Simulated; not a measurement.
The system is SiO2.

```
Si O
1.0
    -2.47729    2.47729    3.65567
     2.47729   -2.47729    3.65567
     2.47729    2.47729   -3.65567
Si O
2 4
Direct
  0.75000 0.25000 0.50000
  0.00000 0.00000 0.00000
  0.87500 0.02821 0.65321
  0.77821 0.12500 0.15321
  0.97179 0.62500 0.84679
  0.37500 0.22179 0.34679
```

The cell comes from a database or a generator and needn't be the stable form of this composition.

Program: an electronic-structure code. Alike in all runs: potentials or basis all-electron LAPW, scalar-relativistic; no spin polarisation; cell as given; k mesh 8 × 8 × 8; smearing fermi-dirac 0.05 eV.

Question: Order these runs on this cell by their band gap on the k mesh, lowest first.
A. level PBEsol; cutoff (eV) 554; basis error allowed 0.001 eV/atom
B. level r2SCAN; cutoff (eV) 510; basis error allowed 0.002 eV/atom
C. level LDA; cutoff (eV) 511; basis error allowed 0.002 eV/atom

Answer: C (5.71 eV), A (5.90 eV), B (6.55 eV).

A k mesh can miss the band edges.

Not every run made on this cell is shown here.

Timing: 3 timed runs behind this (inputs of 6 atoms) needed 34 to 55 s of wall time each, on 4 threads of Intel Xeon 6975P-C (Granite Rapids) or Intel Xeon Platinum 8259CL (Skylake/Cascade Lake). The hosts were shared with other jobs. The program was a development build.
